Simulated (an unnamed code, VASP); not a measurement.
# Si54C54O (start site: O_i (void)) in two plane-wave programs

Aim: how closely do two programs agree when they are given the same cell, functional and k mesh? Of the first pair: The structure shown is the start of the unnamed-code relaxation below; VASP solves that cell, so the two are compared at the walk's first step.

Calculated with the unnamed code; plane waves, with VASP 6.6.1 beside it; r2SCAN.

## (1) The structure

The cell holds 109 atoms: 54 Si, 54 C and 1 O. Cell: a = 9.236 Å, b = 9.236 Å, c = 15.108 Å, α = 90.0°, β = 90.0°, γ = 120.0°. It derives from SiC (SiC (P6_3mc)). Nearest the centre at fractional (0.111, 0.222, 0.437): O109 at 0.05 Å, C80 at 1.99 Å, C56 at 2.00 Å, Si5 at 2.02 Å, C62 at 2.04 Å, Si29 at 2.04 Å, Si11 at 2.05 Å, C95 at 2.33 Å. The cell carries charge −1.

## (2) the unnamed code: relaxation, r2SCAN

The unnamed code runs on its PAW soft_1 files.

The two programs are compared at the cell with which this relaxation starts, whose forces are those of its first step.

input.yaml

```yaml
crystal:
  lattice:
    - [9.23599493, 0.0, 0.0]
    - [-4.61799746, 7.99860624, 0.0]
    - [0.0, 0.0, 15.1078644]
  atoms:
    - { symbol: Si, position: [0.11111111, 0.22222222, 0.8329854] }
    - { symbol: Si, position: [0.22222222, 0.11111111, 0.3329854] }
    - { symbol: Si, position: [0.22222222, 0.11111111, 0.66650102] }
    - { symbol: Si, position: [0.11111111, 0.22222222, 0.16650102] }
    - { symbol: Si, position: [0.0, 0.0, 0.49972248] }
[... 2 atom lines left out ...]
    - { symbol: C, position: [0.0, 0.0, 0.37436694] }
    - { symbol: C, position: [0.11111111, 0.22222222, 0.70799668] }
[... 1 atom line left out ...]
    - { symbol: C, position: [0.22222222, 0.11111111, 0.54152848] }
[... 2 atom lines left out ...]
    - { symbol: Si, position: [0.22222222, 0.44444444, 0.3329854] }
[... 2 atom lines left out ...]
    - { symbol: Si, position: [0.0, 0.33333333, 0.49972248] }
[... 5 atom lines left out ...]
    - { symbol: C, position: [0.22222222, 0.44444444, 0.54152848] }
[... 2 atom lines left out ...]
    - { symbol: Si, position: [0.22222222, 0.77777778, 0.3329854] }
[... 2 atom lines left out ...]
    - { symbol: Si, position: [0.0, 0.66666667, 0.49972248] }
[... 2 atom lines left out ...]
    - { symbol: C, position: [0.0, 0.66666667, 0.37436694] }
[... 2 atom lines left out ...]
    - { symbol: C, position: [0.22222222, 0.77777778, 0.54152848] }
[... 2 atom lines left out ...]
    - { symbol: Si, position: [0.55555556, 0.11111111, 0.3329854] }
    - { symbol: Si, position: [0.55555556, 0.11111111, 0.66650102] }
[... 1 atom line left out ...]
    - { symbol: Si, position: [0.33333333, 0.0, 0.49972248] }
[... 2 atom lines left out ...]
    - { symbol: C, position: [0.33333333, 0.0, 0.37436694] }
[... 2 atom lines left out ...]
    - { symbol: C, position: [0.55555556, 0.11111111, 0.54152848] }
[... 2 atom lines left out ...]
    - { symbol: Si, position: [0.55555556, 0.44444444, 0.3329854] }
    - { symbol: Si, position: [0.55555556, 0.44444444, 0.66650102] }
[... 1 atom line left out ...]
    - { symbol: Si, position: [0.33333333, 0.33333333, 0.49972248] }
[... 2 atom lines left out ...]
    - { symbol: C, position: [0.33333333, 0.33333333, 0.37436694] }
    - { symbol: C, position: [0.44444444, 0.55555556, 0.70799668] }
    - { symbol: C, position: [0.55555556, 0.44444444, 0.20799668] }
    - { symbol: C, position: [0.55555556, 0.44444444, 0.54152848] }
[... 2 atom lines left out ...]
    - { symbol: Si, position: [0.55555556, 0.77777778, 0.3329854] }
[... 1 atom line left out ...]
    - { symbol: Si, position: [0.44444444, 0.88888889, 0.16650102] }
    - { symbol: Si, position: [0.33333333, 0.66666667, 0.49972248] }
[... 2 atom lines left out ...]
    - { symbol: C, position: [0.33333333, 0.66666667, 0.37436694] }
[... 2 atom lines left out ...]
    - { symbol: C, position: [0.55555556, 0.77777778, 0.54152848] }
[... 2 atom lines left out ...]
    - { symbol: Si, position: [0.88888889, 0.11111111, 0.3329854] }
[... 5 atom lines left out ...]
    - { symbol: C, position: [0.66666667, 0.0, 0.37436694] }
[... 2 atom lines left out ...]
    - { symbol: C, position: [0.88888889, 0.11111111, 0.54152848] }
[... 2 atom lines left out ...]
    - { symbol: Si, position: [0.88888889, 0.44444444, 0.3329854] }
[... 2 atom lines left out ...]
    - { symbol: Si, position: [0.66666667, 0.33333333, 0.49972248] }
[... 2 atom lines left out ...]
    - { symbol: C, position: [0.66666667, 0.33333333, 0.37436694] }
[... 1 atom line left out ...]
    - { symbol: C, position: [0.88888889, 0.44444444, 0.20799668] }
    - { symbol: C, position: [0.88888889, 0.44444444, 0.54152848] }
[... 2 atom lines left out ...]
    - { symbol: Si, position: [0.88888889, 0.77777778, 0.3329854] }
[... 1 atom line left out ...]
    - { symbol: Si, position: [0.77777778, 0.88888889, 0.16650102] }
    - { symbol: Si, position: [0.66666667, 0.66666667, 0.49972248] }
[... 2 atom lines left out ...]
    - { symbol: C, position: [0.66666667, 0.66666667, 0.37436694] }
[... 2 atom lines left out ...]
    - { symbol: C, position: [0.88888889, 0.77777778, 0.54152848] }
[... 1 atom line left out ...]
    - { symbol: O, position: [0.111111, 0.222222, 0.437048] }
  host:
    repeats: [3, 3, 1]
    atoms:
      - { symbol: Si, position: [0.33333333, 0.66666667, 0.8329854] }
      - { symbol: Si, position: [0.66666667, 0.33333333, 0.3329854] }
      # ... 10 more atoms of the perfect host
total_charge: -1
basis:
  ecutwfc: 500
  xc_grid: 2
hamiltonian:
  xc: r2scan
  pseudopotentials: { kind: paw, paw: { folder: soft_1 } }
kpoints:
  mp_grid: { grid: [1, 1, 1], shift: [0.25, 0.25, 0.25] }
magnetization:
  spin_polarized: true
  initial_magnetization: 1
  spin_locking: { lock_magnetization: hard }
scf:
  occupations: { method: fixed }
  max_iter: 100
output:
  forces: true
  charged_corrections:
    epsilon: [7.09, 7.09, 7.35]
    static_epsilon: [10.43, 10.43, 10.95]
    defect_position: [0.111111, 0.222222, 0.437048]
relax:
  f_tol: 0.02
  max_steps: 80
  random_displacement: { amplitude: 0.05, seed: 5130 }
checkpoint:
  write: "../qm1_M1.relax.run"
  compress: false
  write_wavefunctions: true
  write_every: 100000
```

Launch:

```bash
> dft run input.yaml --threads 4 --pin off --max-ram 15073MiB --backend cpu --events-out ev --progress --plain --runs-dir out
```

Numbers of over 12 decimals in the logs are rounded to 6 here.

Log:

```text
Warning: This run holds its total moment fixed (magnetization.spin_locking.lock_magnetization: hard) and mixes its density by anderson or broyden (scf.mixing.algorithm, typed or taken by auto). Slabs with a fixed moment have converged under broyden above another state at the same moment, at the default mixing steps and at smaller ones, and under scf.lower_state_search: standard, light or off a state that such a mixer [...]
Engine: dft, aarch64-unknown-linux-gnu
Pseudopotentials: kind: paw
Pseudopotential: Si, paw, valence charge 4, recommended cutoff 500 eV (meta_gga), soft_1/Si.paw
Pseudopotential: C, paw, valence charge 4, recommended cutoff 500 eV (meta_gga), soft_1/C.paw
Pseudopotential: O, paw, valence charge 6, recommended cutoff 500 eV (meta_gga), soft_1/O.paw
Functional definition: r2SCAN
  parameter k0 = 0.174
  parameter k1 = 0.065
  parameter a1 = 4.9479
  exchange = r2scan_x(k0 = k0, k1 = k1, a1 = a1)
  correlation = r2scan_c
Crystal: 109 atoms, lattice volume = 1116.095 Å³
Basis set: ecut = 500 eV, 28399 PW (Γ), exchange–correlation on 144×144×240 points (8 copies of the dense FFT grid, shifted against one another)
Bands: 329, of which v1, the nominal top of the filled ones, is band 220 counted from 1 (219 counted from 0)
Symmetry: 1 space group operations
k-points: 1
Non-local potential: Si, projectors of the file, l = 0: 2, l = 1: 2, l = 2: 1
Non-local potential: C, projectors of the file, l = 0: 2, l = 1: 2, l = 2: 1
Non-local potential: O, projectors of the file, l = 0: 2, l = 1: 2, l = 2: 1
PAW form: soft (Blöchl's): semilocal exchange-correlation on the pseudo side does not see the compensation charge
PAW frozen core: Si, regenerated for the run's functional (the file was generated under x = pbe(κ = 0.804, μ = 0.219515), c = pbe(β = 0.066725))
PAW frozen core: C, regenerated for the run's functional (the file was generated under x = pbe(κ = 0.804, μ = 0.219515), c = pbe(β = 0.066725))
PAW frozen core: O, regenerated for the run's functional (the file was generated under x = pbe(κ = 0.804, μ = 0.219515), c = pbe(β = 0.066725))
PAW one-centre angular grid: Si, 302 points (default); XC on 160 Gauss nodes
PAW one-centre angular grid: C, 302 points (default); XC on 219 of its mesh's 2255 points in the sphere
PAW one-centre angular grid: O, 302 points (default); XC on 160 Gauss nodes
Initial density: superposition of atomic densities (chi_scale 0.1, normalization cell, long waves kept (reshape's long-wave potential 0.69 eV rms))
Starting moments: Σ|m| = 1 μB on 109 of 109 sites
Initial wavefunctions: pseudopotential atomic-orbital guess
Functional: x = r2scan, c = r2scan; τ floored in thin density (d = 2e-4 eV/Å³)
SCF iter   1: F=—  HF=-48760.329516 eV  |F-HF|=—  |Δ(HF+E_count)|=         —  Δρ=8.01e-2 (↑7.91e-2 ↓8.01e-2)  dr2=4.44e2  dr2_τ=8.17e0  dr2_m=8.56e-3  M=1.000 μB ∫|m|=1.001 μB  β_m=1.20  ethr=3.10e-3  ⟨swp⟩=5.0  Hψ=2248  notcnv=0  defer=210
preconditioner: auto → Resta (q_TF=auto, 2.335 Å⁻¹)  ε∞=3.9  [insulator: Δε(μ)=0.087 eV  Ē_g=13.673 eV  n_scr=244 (ndim 8)  ℏωp=23.3 eV  f_vac=0.000  ε∞_Penn≈3.9]
spin=Collinear: Resta preconditioning applied to the charge; magnetization (m = ρ↑ − ρ↓) channel mixes plain (no charge-response kernel on spin).
SCF iter   2: F=—  HF=-48703.169424 eV  |F-HF|=—  |Δ(HF+E_count)|=    5.72e1  Δρ=4.85e-2 (↑4.85e-2 ↓4.75e-2)  dr2=1.22e2  dr2_τ=1.77e0  dr2_m=2.49e-2  M=1.000 μB ∫|m|=1.047 μB  β_m=1.20  ethr=3.10e-3  ⟨swp⟩=4.0  Hψ=1587  notcnv=0  defer=213  κ⁻¹=1.0e0(r=1)
SCF iter   3: F=—  HF=-48685.996041 eV  |F-HF|=—  |Δ(HF+E_count)|=    1.72e1  Δρ=2.99e-2 (↑2.99e-2 ↓2.92e-2)  dr2=4.23e1  dr2_τ=1.77e-1  dr2_m=1.82e-1  M=1.000 μB ∫|m|=1.131 μB  β_m=1.20  ethr=3.10e-3  ⟨swp⟩=4.0  Hψ=1137  notcnv=0  defer=213  κ⁻¹=5.9e-2(r=2)
SCF iter   4: F=—  HF=-48681.439757 eV  |F-HF|=—  |Δ(HF+E_count)|=    4.56e0  Δρ=1.51e-2 (↑1.51e-2 ↓1.27e-2)  dr2=6.05e0  dr2_τ=5.87e-2  dr2_m=1.38e-1  M=1.000 μB ∫|m|=1.447 μB  β_m=1.20  ethr=3.10e-3  ⟨swp⟩=4.0  Hψ=1146  notcnv=0  defer=213  κ⁻¹=5.6e-3(r=3)
SCF iter   5: F=—  HF=-48681.858376 eV  |F-HF|=—  |Δ(HF+E_count)|=   4.19e-1  Δρ=8.73e-3 (↑8.59e-3 ↓8.73e-3)  dr2=1.99e0  dr2_τ=1.21e-2  dr2_m=3.17e-3  M=1.000 μB ∫|m|=1.224 μB  β_m=1.20  ethr=1.38e-3  ⟨swp⟩=3.0  Hψ=903  notcnv=0  defer=215  κ⁻¹=1.6e-3(r=4)
[...]
- { symbol: Si, position: [0.109997, 0.222332, 0.166254] }
    - { symbol: Si, position: [0.00709685, 0.0070846, 0.497790] }
    - { symbol: Si, position: [-0.000255153, -5.153395591593418e-5, 0.999459] }
    - { symbol: C, position: [0.000620443, 3.459178934575386e-5, 0.874574] }
    - { symbol: C, position: [-0.00643512, -0.00896415, 0.369984] }
    - { symbol: C, position: [0.113612, 0.223738, 0.708366] }
    - { symbol: C, position: [0.220771, 0.110634, 0.206947] }
    - { symbol: C, position: [0.230105, 0.103372, 0.547280] }
    - { symbol: C, position: [0.110751, 0.222351, 0.041325] }
    - { symbol: Si, position: [0.110781, 0.555927, 0.833107] }
    - { symbol: Si, position: [0.219076, 0.445344, 0.332261] }
    - { symbol: Si, position: [0.224289, 0.449186, 0.667870] }
    - { symbol: Si, position: [0.109436, 0.555808, 0.165954] }
    - { symbol: Si, position: [0.00638354, 0.335867, 0.497632] }
    - { symbol: Si, position: [-0.000223461, 0.333229, 0.999464] }
    - { symbol: C, position: [0.000640113, 0.333207, 0.874575] }
    - { symbol: C, position: [-0.00630139, 0.339143, 0.370069] }
    - { symbol: C, position: [0.110519, 0.556718, 0.709388] }
    - { symbol: C, position: [0.220755, 0.445383, 0.207030] }
    - { symbol: C, position: [0.230119, 0.462023, 0.547369] }
    - { symbol: C, position: [0.110528, 0.555771, 0.041139] }
    - { symbol: Si, position: [0.110752, 0.888040, 0.833102] }
    - { symbol: Si, position: [0.220652, 0.778300, 0.333225] }
    - { symbol: Si, position: [0.221720, 0.778093, 0.666025] }
    - { symbol: Si, position: [0.109374, 0.888286, 0.165935] }
    - { symbol: Si, position: [-0.00124426, 0.667360, 0.499447] }
    - { symbol: Si, position: [-0.000823094, 0.666260, 0.999354] }
    - { symbol: C, position: [-0.000285849, 0.666124, 0.874895] }
    - { symbol: C, position: [-0.00226991, 0.667213, 0.373530] }
    - { symbol: C, position: [0.110526, 0.887688, 0.709414] }
    - { symbol: C, position: [0.220702, 0.778022, 0.207765] }
    - { symbol: C, position: [0.222073, 0.778603, 0.541184] }
    - { symbol: C, position: [0.110468, 0.888640, 0.041116] }
    - { symbol: Si, position: [0.445561, 0.222663, 0.832936] }
    - { symbol: Si, position: [0.554074, 0.111942, 0.333009] }
    - { symbol: Si, position: [0.556754, 0.112318, 0.666007] }
    - { symbol: Si, position: [0.443086, 0.222032, 0.166055] }
    - { symbol: Si, position: [0.335522, -0.000356834, 0.500808] }
    - { symbol: Si, position: [0.332984, -0.000296104, 0.999350] }
    - { symbol: C, position: [0.333734, -0.000299405, 0.874418] }
    - { symbol: C, position: [0.332241, 0.000624295, 0.374560] }
    - { symbol: C, position: [0.446569, 0.223253, 0.709216] }
    - { symbol: C, position: [0.554220, 0.111433, 0.207688] }
    - { symbol: C, position: [0.557781, 0.112454, 0.541189] }
    - { symbol: C, position: [0.444003, 0.222116, 0.041159] }
    - { symbol: Si, position: [0.445520, 0.556123, 0.832883] }
    - { symbol: Si, position: [0.553499, 0.444663, 0.332441] }
    - { symbol: Si, position: [0.555001, 0.444686, 0.665197] }
[...]
- { symbol: Si, position: [0.665787, 0.335583, 0.499689] }
    - { symbol: Si, position: [0.666317, 0.333102, 0.999160] }
[...]
- { symbol: C, position: [0.888549, 0.445229, 0.541000] }
    - { symbol: C, position: [0.776447, 0.555156, 0.040355] }
    - { symbol: Si, position: [0.778147, 0.888678, 0.832951] }
    - { symbol: Si, position: [0.884764, 0.773988, 0.330692] }
    - { symbol: Si, position: [0.889241, 0.778296, 0.665440] }
    - { symbol: Si, position: [0.776448, 0.888774, 0.165966] }
    - { symbol: Si, position: [0.665876, 0.665845, 0.499724] }
    - { symbol: Si, position: [0.666288, 0.666624, 0.999164] }
    - { symbol: C, position: [0.667380, 0.666676, 0.874611] }
    - { symbol: C, position: [0.663926, 0.666083, 0.373739] }
    - { symbol: C, position: [0.778514, 0.888982, 0.708875] }
    - { symbol: C, position: [0.885907, 0.775757, 0.205863] }
    - { symbol: C, position: [0.888910, 0.779164, 0.540990] }
    - { symbol: C, position: [0.777078, 0.888911, 0.041101] }
    - { symbol: O, position: [0.099747, 0.217541, 0.468171] }
```

The job ended after 22 min (4 threads of Arm Neoverse V1, shared host; peak memory 5.3 GiB).

In the SCF lines HF is the Harris–Foulkes energy and dr2 the Hartree energy of the density residual, in eV; the loop may stop once dr2 is under the threshold and the program's other checks hold. Hψ counts applications of the Hamiltonian.

(Part 1 of 2 ends here.)

[Lines on the potential files, build, host, timing and source positions are cut from VASP's logs without a mark.]

[Logs are printed without paths, hosts, clocks, repeated set-up lines and the standing remarks that a program may print on its own settings, such as how far it seeks lower states.]

[Hosts, paths, dates, database ids (printed as entryN), source tags and the programs' standing remarks are cut or masked in the printed files.]

[VASP runs that did not converge can be left out without a line of their own.]
